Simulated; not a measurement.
# CaSb2 (P2_1/m): settings compared

Aim: see how the results for CaSb2 move with the level of theory and the settings. Levels: PBE, PBE+D3(BJ), PBEsol+D3(BJ). Tasks: single point, relaxation of cell and atoms.

Program: an electronic-structure code. These are calculated values, not measurements. Logs are shortened: lines on timing, memory, paths and dates and some standing lists are left out, and cuts for length are marked.

### 1 The crystal as given

Symmetry: P2_1/m, No. 11, monoclinic system. Conventional cell: a = 4.697 Å, b = 4.271 Å, c = 9.001 Å, α = 90.00°, β = 103.03°, γ = 90.00°. Sb (site symmetry m) is surrounded by 2 Sb at 2.96 Å and 4 Ca at 3.28 Å. Around Sb (site symmetry m) lie 2 Sb at 2.91 Å and 2 Ca at 3.30 to 3.35 Å. Ca (site symmetry m) has 10 Sb at 3.28 to 3.73 Å as nearest neighbours.

The cell is a database's computed one.

### 2 Single point, PBE

The input, input.yaml:

```yaml
crystal:
  lattice:
    - [4.6967320623, 0.0, 0.0]
    - [0.0, 4.27080391, 0.0]
    - [-2.0292980619, 0.0, 8.7693030101]
  atoms:
    - { symbol: Sb, position: [0.9500104, 0.75, 0.38302829] }
    - { symbol: Sb, position: [0.0499896, 0.25, 0.61697171] }
    - { symbol: Sb, position: [0.19960833, 0.75, 0.98052686] }
    - { symbol: Sb, position: [0.80039167, 0.25, 0.01947314] }
    - { symbol: Ca, position: [0.59071235, 0.75, 0.71221754] }
    - { symbol: Ca, position: [0.40928765, 0.25, 0.28778246] }
hamiltonian:
  xc: pbe
  pseudopotentials: { kind: paw }
kpoints:
  mp_grid: { grid: [6, 6, 3] }
scf:
  occupations: { method: gaussian, width: 0.013 }
output:
  forces: true
  stress: true
  eigenvalues: true
```

Potentials or basis: built-in PAW.

The run is started by

```console
$ dft run input.yaml --threads 2 --pin off --max-ram 5632MiB --backend cpu --events-out ev --progress --plain --runs-dir out
```

Log:

```text
Warning: RAYON_NUM_THREADS=2 ignored (pool sized by the plan → 2); use --threads N
Engine: dft, x86_64-unknown-linux-gnu
Pseudopotentials: kind: paw
Pseudopotential: Sb, paw, valence charge 15, recommended cutoff 420 eV (normal), Sb.paw
Pseudopotential: Ca, paw, valence charge 10, recommended cutoff 420 eV (normal), Ca.paw
Functional definition: PBE
  parameter kappa = 0.804
  parameter beta = 0.06672455060314922
  exchange = pbe_x(kappa = kappa, mu = beta*pi^2/3)
  correlation = pbe_c(beta = beta)
Crystal: 6 atoms, lattice volume = 175.902 Å³
Basis set: ecut = 420 eV, 3437 PW (Γ), exchange–correlation on 64×60×128 points (8 copies of the dense FFT grid, shifted against one another)
Bands: 48, of which v1, the nominal top of the filled ones, is band 40 counted from 1 (39 counted from 0)
Symmetry: 4 space group operations
Space group: P21/m (ITA 11), of the structure as read, at distance tolerance 5.6e-5 Å
k-points: 40 of 108
Non-local potential: Sb, projectors of the file, l = 0: 2, l = 1: 2, l = 2: 2, l = 3: 2
Non-local potential: Ca, projectors of the file, l = 0: 3, l = 1: 2, l = 2: 2
PAW form: soft (Blöchl's): semilocal exchange-correlation on the pseudo side does not see the compensation charge
PAW one-centre angular grid: Sb, 590 points (default); XC on 64 Gauss nodes
PAW one-centre angular grid: Ca, 110 points (default); XC on 64 Gauss nodes
Initial density: superposition of atomic densities (neutral atoms: chi_scale 0, normalization atom), corrected by the library's trained network
Initial wavefunctions: pseudopotential atomic-orbital guess
Functional: x = pbe(κ = 0.804, μ = 0.2195149727645171), c = pbe(β = 0.06672455060314922)
SCF iter   1: F=—  HF=-29575.385181 eV  |F-HF|=—  |Δ(HF+E_count)|=         —  Δρ=1.50e-3  dr2=5.51e-3  ethr=1.77e-3  ⟨swp⟩=11.6  Hψ=9559  notcnv=0
preconditioner: auto → Resta (q_TF=auto, 2.393 Å⁻¹)  ε∞=5.0  [insulator: Δε(μ)=0.057 eV  Ē_g=6.882 eV  σ=0.013 eV  W_gap=1.00  n_scr=44 (ndim 8)  ℏωp=13.7 eV  f_vac=0.000  D(μ)=0.03/eV (n_scr^D=0)  ε∞_Penn≈5.0]
SCF iter   2: F=—  HF=-29575.386825 eV  |F-HF|=—  |Δ(HF+E_count)|=   1.64e-3  Δρ=8.90e-4  dr2=1.78e-3  ethr=6.89e-6  ⟨swp⟩=3.4  Hψ=3957  notcnv=0  defer=132
SCF iter   3: F=—  HF=-29575.387053 eV  |F-HF|=—  |Δ(HF+E_count)|=   2.28e-4  Δρ=2.20e-4  dr2=1.37e-4  ethr=2.22e-6  ⟨swp⟩=2.0  Hψ=2454  notcnv=0  defer=92
automatic band count: iteration 3 solves 47 bands in place of 48: the levels show a gap, and the empty bands left out lie too high to hold charge; the band table lists the bands solved (type scf.n_extra_bands for more)
SCF iter   4: F=—  HF=-29575.387039 eV  |F-HF|=—  |Δ(HF+E_count)|=   1.38e-5  Δρ=7.69e-5  dr2=1.26e-5  ethr=1.71e-7  ⟨swp⟩=2.0  Hψ=3276  notcnv=0  defer=92
SCF iter   5: F=—  HF=-29575.387051 eV  |F-HF|=—  |Δ(HF+E_count)|=   1.21e-5  Δρ=2.27e-5  dr2=1.28e-6  ethr=1.58e-8  ⟨swp⟩=2.0  Hψ=2110  notcnv=0  defer=92
SCF iter   6: F=-29575.387051 eV  HF=-29575.387051 eV  |F-HF|=1.06e-9  |Δ(HF+E_count)|=   1.66e-7  Δρ=4.14e-6  dr2=3.82e-8  ethr=1.25e-10  ⟨swp⟩=9.9  Hψ=10300  notcnv=0
SCF 1 converged in 6 iterations: F = -29575.387051 eV  dr2 = 3.82e-8
SCF converged after 6 iterations
Free energy (F): -29575.387051 eV
Harris-Foulkes:  -29575.387051 eV  (|F-HF|=1.06e-9)
Internal energy: -29575.387049 eV  (E = F + TS)
E sigma→0 (E₀):  -29575.387050 eV
Entropy (-TS):   -0.000003 eV (-0.000 meV/atom)
Fermi energy:    9.561000 eV
--- Per-component energies (eV) ---
  E_band       = -948.281727
  E_kinetic    = 1385.521911
  E_local      = -7921.724919  (includes V_loc(G=0)·N_el)
  E_nonlocal   = 1576.744620
  E_hartree    = 3425.127489
  E_xc         = -829.540788
  E_vxc        = -729.242919  (∫ρ·V_xc dr)
  E_paw        = -20019.656837  (= ΣΔE_a)
  E_vpaw       = -2109.839949  (= ΣTr[D̂ρ^β])
  E_aug_tail   = -0.000019  (compensation charges beyond the density's cutoff)
  E_ewald      = -7191.858506
  E_smearing   = -0.000003  (= −TS)
  E_closure    = 0.000000  (closes the sum)
  Σ components = -29575.387051   (vs F -29575.387051, Δ=0.00e0)
--- Forces (eV/Å), atoms counted from 1 ---
  atom   1  Sb    -0.00352043     0.00000000    -0.17007270
  atom   2  Sb     0.00352043    -0.00000000     0.17007270
  atom   3  Sb     0.37489364     0.00000000    -0.02064268
  atom   4  Sb    -0.37489364    -0.00000000     0.02064268
  atom   5  Ca    -0.00189406     0.00000000    -0.05989385
  atom   6  Ca     0.00189406    -0.00000000     0.05989385
  max |Σ_I F_I| component: 2.78e-17 eV/Å
--- Stress (GPa, compression-positive) ---
        0.536616      -0.000000      -0.164738
       -0.000000       0.388297      -0.000000
       -0.164738      -0.000000      -0.188361
  P = ⅓ Tr σ = 0.2455 GPa (2.455 kbar)
--- Band table (eV; the first three rows and the last of 40) ---
  k-point 0: bands = ["-31.9704", "-31.9691", "-19.6654", "-19.6330", "-19.6062", "-19.5552", "-19.5222", "-19.4701", "-19.4531", "-19.4511", "-19.4507", "-19.4266", "-19.4217", "-19.4151", "-19.4131", "-19.4111", "-19.4077", "-19.3780", "-19.3779", "-19.3698", "-19.3476", "-19.3188", "-13.0336", "-13.0064", "-13.0004", "-12.9968", "-12.9541", "-12.9479", "-2.1423", "-1.3281", "1.2390", "3.1500", "6.2666", "6.3468", "6.7735", "7.1136", "7.1264", "7.3547", "9.0191", "9.8521", "9.9438", "10.6644", "10.6936", "10.8599", "11.8306", "12.0312", "12.3137"]
  k-point 1: bands = ["-31.9704", "-31.9691", "-19.6655", "-19.6330", "-19.6061", "-19.5553", "-19.5221", "-19.4697", "-19.4531", "-19.4509", "-19.4506", "-19.4271", "-19.4215", "-19.4173", "-19.4111", "-19.4110", "-19.4080", "-19.3780", "-19.3778", "-19.3699", "-19.3474", "-19.3190", "-13.0309", "-13.0091", "-13.0010", "-12.9963", "-12.9537", "-12.9483", "-2.0122", "-1.5544", "1.5261", "3.0639", "5.4860", "6.2808", "6.8445", "7.1529", "7.2465", "8.1402", "8.8922", "9.7875", "9.8454", "10.7041", "10.8472", "11.1103", "11.8194", "12.2897", "12.3810"]
  k-point 2: bands = ["-31.9700", "-31.9688", "-19.6554", "-19.6203", "-19.5996", "-19.5462", "-19.5270", "-19.4935", "-19.4618", "-19.4526", "-19.4521", "-19.4275", "-19.4229", "-19.4153", "-19.4137", "-19.4102", "-19.4055", "-19.3773", "-19.3722", "-19.3688", "-19.3495", "-19.3218", "-13.0309", "-13.0073", "-12.9985", "-12.9954", "-12.9624", "-12.9571", "-1.9195", "-1.1251", "1.2532", "2.5267", "5.4934", "6.4853", "6.9031", "7.1360", "7.2141", "7.4160", "8.4310", "9.5056", "10.2901", "10.7895", "10.9950", "11.1519", "11.9076", "12.0377", "12.0719"]
  k-point 39: bands = ["-31.9679", "-31.9679", "-19.5854", "-19.5854", "-19.5601", "-19.5601", "-19.5399", "-19.5399", "-19.4954", "-19.4954", "-19.4561", "-19.4561", "-19.4268", "-19.4268", "-19.4095", "-19.4095", "-19.3698", "-19.3698", "-19.3650", "-19.3650", "-19.3339", "-19.3339", "-13.0144", "-13.0144", "-13.0099", "-13.0099", "-12.9813", "-12.9813", "0.1741", "0.1741", "0.4824", "0.4824", "4.7190", "4.7190", "5.9880", "5.9880", "6.7222", "6.7222", "7.8117", "7.8117", "10.6539", "10.6539", "12.0445", "12.0445", "12.6150", "12.6150", "13.0718"]
```

Wall time 2.8 s (2 threads of AMD EPYC 9R45 (Zen 5), shared host); peak memory 0.64 GiB.

What came out:

- Free energy: -29575.3871 eV
- Pressure: 0.2 GPa
- Largest force: 0.375 eV/Å

Forces on the atoms (eV/Å):
```
Sb  -0.004  0.000 -0.170
Sb   0.004  0.000  0.170
Sb   0.375  0.000 -0.021
Sb  -0.375  0.000  0.021
Ca  -0.002  0.000 -0.060
Ca   0.002  0.000  0.060
```

Spin-orbit coupling is left out, which matters for the levels of Sb.

### 3 Single point, PBE

input.yaml, as its differences from that of step 2:

```diff
@@ -18,3 +18,3 @@
 scf:
-  occupations: { method: gaussian, width: 0.013 }
+  occupations: { method: gaussian, width: 0.014 }
 output:
```

Potentials or basis: built-in PAW.

The run is started by

```console
$ dft run input.yaml --threads 2 --pin off --max-ram 5632MiB --backend cpu --events-out ev --progress --plain --runs-dir out
```

Wall time 2.7 s (2 threads of AMD EPYC 9R45 (Zen 5), shared host); peak memory 0.63 GiB.

It converged, with:

```yaml
Free_energy: -29575.3871 eV
Pressure: 0.2 GPa
Largest_force: 0.375 eV/Å
```

Forces in eV/Å, atoms in the order of the input:
```
Sb  -0.004  0.000 -0.170
Sb   0.004  0.000  0.170
Sb   0.375  0.000 -0.021
Sb  -0.375  0.000  0.021
Ca  -0.002  0.000 -0.060
Ca   0.002  0.000  0.060
```

Stress tensor (GPa, compression positive):
```
 0.54  0.00 -0.16
 0.00  0.39  0.00
-0.16  0.00 -0.19
```

Levels at points of the mesh, in eV from the Fermi level:
| k point | band 36 | band 37 | band 38 | band 39 | band 40 | band 41 | band 42 | band 43 | band 44 | band 45 |
| --- | --- | --- | --- | --- | --- | --- | --- | --- | --- | --- |
| (0.00, 0.00, 0.00) | -2.45 | -2.43 | -2.21 | -0.54 | 0.29 | 0.38 | 1.10 | 1.13 | 1.30 | 2.27 |
| (0.00, -0.50, 0.00) | -1.93 | -1.46 | -1.46 | -1.03 | -1.03 | -0.03 | -0.03 | 0.26 | 0.26 | 2.35 |
| (-0.50, 0.00, 0.00) | -2.53 | -2.00 | -1.49 | -0.57 | -0.26 | -0.11 | 0.68 | 0.76 | 0.95 | 2.00 |
| (-0.50, -0.50, 0.00) | -3.64 | -2.76 | -2.76 | -1.54 | -1.54 | 0.99 | 0.99 | 1.98 | 1.98 | 3.07 |

The run has no spin-orbit coupling, so splittings on Sb are missing.

### 4 Relaxation of cell and atoms, PBE+D3(BJ)

input.yaml, as its differences from that of step 3:

```diff
@@ -15,2 +15,3 @@
   pseudopotentials: { kind: paw }
+  dispersion: d3bj
 kpoints:
@@ -18,3 +19,3 @@
 scf:
-  occupations: { method: gaussian, width: 0.014 }
+  occupations: { method: fermi_dirac, width: 0.05 }
 output:
@@ -22,2 +23,5 @@
   stress: true
-  eigenvalues: true
+relax:
+  f_tol: 0.01
+  max_steps: 40
+  cell: { stress_tol: 0.05 }
```

The run is started by

```console
$ dft run input.yaml --threads 2 --pin off --max-ram 5632MiB --backend cpu --events-out ev --progress --plain --runs-dir out
```

It took 21 s on 2 threads of AMD EPYC 9R45 (Zen 5), shared host; peak memory 0.66 GiB.

It converged, with:

- Free energy: -29578.1226 eV
- Relaxed volume: 26.98 Å³/atom
- Relaxed cell: a = 4.538 Å, b = 4.280 Å, c = 8.637 Å, α = 90.00°, β = 105.21°, γ = 90.00°
- Space group after relaxing (to 0.05 Å): Cmcm (No. 63)
- Energy gained by relaxing: 29.2 meV/atom
- Ionic steps: 7
- Pressure after relaxing: 0.0 GPa
- Largest force after relaxing: 0.009 eV/Å

Forces in eV/Å, atoms in the order of the input:
```
Sb   0.001  0.000  0.009
Sb  -0.001  0.000 -0.009
Sb   0.004  0.000  0.006
Sb  -0.004  0.000 -0.006
Ca   0.000  0.000  0.000
Ca   0.000  0.000  0.000
```

The path:
```
step  energy change (eV)  largest force (eV/Å)  volume (Å³)
   1              0.0000                0.3399       175.90
   2             -0.1268                0.2226       162.07
   3             -0.1614                0.1101       162.76
   4             -0.1744                0.0813       161.96
   5             -0.1773                0.0304       161.89
   6             -0.1776                0.0090       161.89
   7             -0.1754                0.0090       161.89
```

Final structure:
```cif
data_structure
_symmetry_space_group_name_H-M 'P 1'
_symmetry_Int_Tables_number 1
_cell_length_a 4.5379
_cell_length_b 4.2801
_cell_length_c 8.6374
_cell_angle_alpha 90.000
_cell_angle_beta 105.208
_cell_angle_gamma 90.000
_cell_volume 161.89
loop_
_atom_site_label
_atom_site_type_symbol
_atom_site_fract_x
_atom_site_fract_y
_atom_site_fract_z
_atom_site_occupancy
Sb1 Sb 0.93599 0.75000 0.37559 1
Sb2 Sb 0.06401 0.25000 0.62441 1
Sb3 Sb 0.24325 0.75000 0.98732 1
Sb4 Sb 0.75675 0.25000 0.01268 1
Ca1 Ca 0.60249 0.75000 0.70348 1
Ca2 Ca 0.39751 0.25000 0.29652 1
```

Caveat: the plane-wave basis is chosen anew once the cell has moved, so the energies of steps on either side of that aren't comparable. Spin-orbit coupling is left out, which matters for the levels of Sb.

(Continued in part 2 of 2.)
